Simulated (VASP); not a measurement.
# CuPd (Skaergaardite): equation of state with PBEsol

CuPd (Skaergaardite):

```
Pd Cu
1.0
     2.98800    0.00000    0.00000
     0.00000    2.98800    0.00000
     0.00000    0.00000    2.98800
Pd Cu
1 1
Direct
  0.50000 0.50000 0.50000
  0.00000 0.00000 0.00000
```

```
Program                : VASP 6.6.1
Task                   : equation of state
Functional             : PBEsol
Potentials or basis    : VASP PAW PBE potentials, release 64 (Pd, Cu)
Cutoff                 : 520 eV
k mesh                 : 9 × 9 × 9
Occupations            : fermi-dirac, width 0.05 eV
Spin                   : no spin polarisation
Ladder                 : free
Further INCAR settings : ALGO = Normal; EDIFF = 1e-07; NBANDS = 18
```

```json
{
 "Equilibrium volume": "13.01 Å³/atom",
 "Bulk modulus": "183 GPa",
 "Pressure derivative of the bulk modulus": "5.3"
}
```

Energy against volume, from the lowest point:
| volume (Å³/atom) | energy (meV/atom) |
| --- | --- |
| 12.538 | 10.64 |
| 12.805 | 1.85 |
| 13.072 | 0.00 |
| 13.339 | 4.25 |
| 13.605 | 13.85 |
| 13.872 | 28.15 |
| 14.139 | 46.58 |

All runs of the series together: 110 s on 1 thread of AMD EPYC 7R13 Processor (Zen 3), with other jobs on the host.

Caveat: the PAW data sets were made with another functional, which shifts forces and pressure a little.
